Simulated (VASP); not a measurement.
Crystal: SrSi3Au.

```
Au Sr Si
1.0
    -2.21381    2.21381    4.95485
     2.21381   -2.21381    4.95485
     2.21381    2.21381   -4.95485
Au Sr Si
1 1 3
Cartesian
  0.0000 0.0000 6.2752
  0.0000 0.0000 9.9005
  0.0000 2.2138 2.5352
  2.2138 0.0000 2.5352
  0.0000 0.0000 3.7512
```

The cell is a database's computed one.

```yaml
Program: VASP 6.6.1
Task: relaxation of cell and atoms
Functional: revPBE
Potentials_or_basis: VASP PAW PBE potentials, release 64 (Au, Sr_sv, Si)
Cutoff: 600 eV
k_mesh: 9 × 9 × 9
Occupations: fermi-dirac, width 0.05 eV
Spin: no spin polarisation
```

At the start: pressure 2.7 GPa; volume 19.43 Å³/atom.

Q: Where does the relaxation end?

A: Over 10 steps the energy falls by 5.6 meV/atom and the volume is 20.05 Å³/atom (+3.2 %); space group I4mm (No. 107, to 0.05 Å).

The path:
```csv
step,energy change (eV),largest force (eV/Å),pressure (GPa),volume (Å³)
1,0.0000,0.1111,2.74,97.13
2,-0.0207,0.0417,-1.23,101.87
3,-0.0267,0.0194,-0.02,100.29
4,-0.0267,0.0197,-0.07,100.36
5,-0.0274,0.0236,-0.06,100.35
6,-0.0277,0.0467,-0.05,100.35
7,-0.0279,0.0312,0.01,100.25
8,-0.0280,0.0142,0.08,100.14
9,-0.0280,0.0123,-0.05,100.29
10,-0.0280,0.0077,0.00,100.24
```

Final structure:
```
Au Sr Si
1.0
    -2.22810    2.22810    5.04779
     2.22810   -2.22810    5.04779
     2.22810    2.22810   -5.04779
Au Sr Si
1 1 3
Cartesian
  0.0000 0.0000 6.3815
  0.0000 0.0000 10.0896
  0.0000 2.2281 2.5844
  2.2281 0.0000 2.5844
  0.0000 0.0000 3.8262
```

Caveat: the PAW data sets were made with another functional, which shifts forces and pressure a little.

Run time: the revPBE cell relaxation behind this (5 atoms in its input) took 21 min of wall time on one MPI rank of Intel Xeon Platinum 8259CL (Skylake/Cascade Lake). The command was `mpirun -np 1 vasp_std > vasp.out`. The host was shared, so the time is rough.
